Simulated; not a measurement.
# AuTe₂

Level of theory: DFT, PBE with spin–orbit coupling, two-component spinors; plane waves to 420 eV with PAW datasets, Γ-centred 10×10×8 mesh, 0.05 eV Gaussian smearing. The datasets are the program's generated set soft_2.

```
Te Au
1.0
     3.65435   -2.11483    0.00545
     3.65435    2.11483    0.00545
     0.00412    0.00000    5.18873
Te Au
2 1
Direct
  0.66931 0.66931 0.71227
  0.33069 0.33069 0.28773
  0.00000 0.00000 0.00000
```

The chain of runs began from a cell as deposited in COD, expanded in volume. The relaxation kept the space group but changed the cell's proportions, one axis by 4 % at equal volume, so the results may not describe the measured structure. At a tolerance of 0.15 Å the relaxed cell reads as P-3m1. The database's entry of this formula in the relaxed cell's space group, C2/m, has axes of 4.415 × 5.070 × 7.195 Å and 26.84 Å³/atom (1988), the relaxed one 4.230 × 5.189 × 7.309 Å and 26.73.

The cell has space group C2/m (read at 0.01 Å). In it the stress is -0.08, -0.10, -0.10, 0.00, -0.03, 0.00 GPa and the largest force component 0.003 eV/Å. Each change below starts from this cell, without further relaxation. Stress is in GPa, positive in compression, in the order xx, yy, zz, yz, xz, xy; energies are counted from the cell above and are free energies with the smearing's entropy, which match forces and stress in a metal.

Problem. What happens when atom 1 (Te) is moved by 0.12 Å along z?

Solution. The energy changes by 38.6 meV per cell, and the force on it along the shift is -0.643 eV/Å (−F/u = 5.36 eV/Å²). Stress: 1.06, 0.94, 0.91, 0.00, 0.07, 0.00.
| atom | Fx (eV/Å) | Fy | Fz |
| --- | --- | --- | --- |
| Te1 | -0.018 | 0.000 | -0.643 |
| Te2 | 0.003 | 0.000 | 0.296 |
| Au3 | 0.015 | 0.000 | 0.348 |
In a harmonic crystal the energy would rise by −½F·u = ½ × 5.36 × 0.12² eV = 38.6 meV, which matches.

Problem. What stress follows from an engineering strain of 3 % in yz, atoms carried along?

Solution. -0.08, 0.02, 0.01, -1.17, -0.14, 0.41 GPa; the energy changes by 9.1 meV per cell.
The change of the stress over the strain gives a clamped-atom stiffness of about 39 GPa for this component.
In a harmonic crystal the energy would rise by V(½Cε² − σ₀ε), with σ₀ the stress of the unstrained cell, = 8.8 meV, close to the run's value; the rest is anharmonic or numerical.

Cost: 3 timed runs behind this (inputs of 3 atoms) took 2.2 to 7.8 min of wall time each, on 4 threads of Arm Neoverse V1. Launch command: `dft run input.yaml --threads 4 --pin off --max-ram 7168MiB --backend cpu --events-out ev --progress --plain --runs-dir out`. The hosts were shared, so the times are rough. The program was a development build.
